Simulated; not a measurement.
**Equilibrium volume of Sn by functional**

Space group I4_1/amd:1 (No. 141). a = 5.832 Å, b = 5.832 Å, c = 3.181 Å, α = 90.00°, β = 90.00°, γ = 90.00°
```json
{"atom": "Sn", "site": "4a", "symmetry": "-4m2", "x": "0.0000", "y": "0.0000", "z": "0.0000"}
```

The runs use the primitive cell with vectors (-2.916, 2.916, 1.591), (2.916, -2.916, 1.591), (2.916, 2.916, -1.591) Å, to which the k mesh refers.

The cell is COD entry 1534488, as deposited and not checked against the literature; nothing was relaxed.

No spin–orbit coupling, which matters for the heavy atoms here.

All-electron LAPW, scalar-relativistic.

The runs use a Γ-centred 15×15×15 k mesh, Fermi–Dirac smearing of 0.05 eV, basis error target 0.5 meV/atom, no spin polarisation.

With PBE, a Birch–Murnaghan fit over five volumes gives V0 = 28.42 Å³/atom, B0 = 47.4 GPa and B0′ = 4.83. At the listed cell (27.05 Å³/atom) the functionals give these pressures:

```tsv
functional	P (GPa)
PBE	2.65
LDA	-1.78
PBEsol	-0.31
r²SCAN	1.15
```

Task: Taking the stiffness at this cell, B = B0 + B0′P = 60.2 GPa, to hold for all functionals, estimate each one's zero-pressure volume for this shape.

Result: Murnaghan's form from the cell, V0 = V (1 − B0′P/B)^(−1/B0′), gives LDA 26.31, PBEsol 26.91, r²SCAN 27.60 Å³/atom, against 28.42 for PBE; in length, LDA -2.5 %, PBEsol -1.8 %, r²SCAN -1.0 % from PBE. Each functional's own stiffness differs, by 20 to 30 % at times, and the shifts of volume are uncertain by as much.

Task: A second r²SCAN run at V/V(cell) = 1.04 gives -0.97 GPa. Use both r²SCAN points to improve its estimate.

Result: The mean modulus over that step is −ΔP/Δln V = 54 GPa. A Murnaghan curve with the same B0′ through both points has B0 = 54 GPa and V0 = 27.61 Å³/atom, which confirms the first estimate of 27.60.

Run times: 14 timed runs behind this (inputs of 2 atoms) took 64 s to 2.2 min of wall time each (median 85 s), on one thread of various Arm Neoverse processors (where recorded). Launch command of the longest: `dft run input.yaml --threads 1 --pin off --max-ram 3072MiB --backend cpu --events-out ev --progress --plain --runs-dir out`. Some hosts were shared, so the times are rough. The program was a development build.
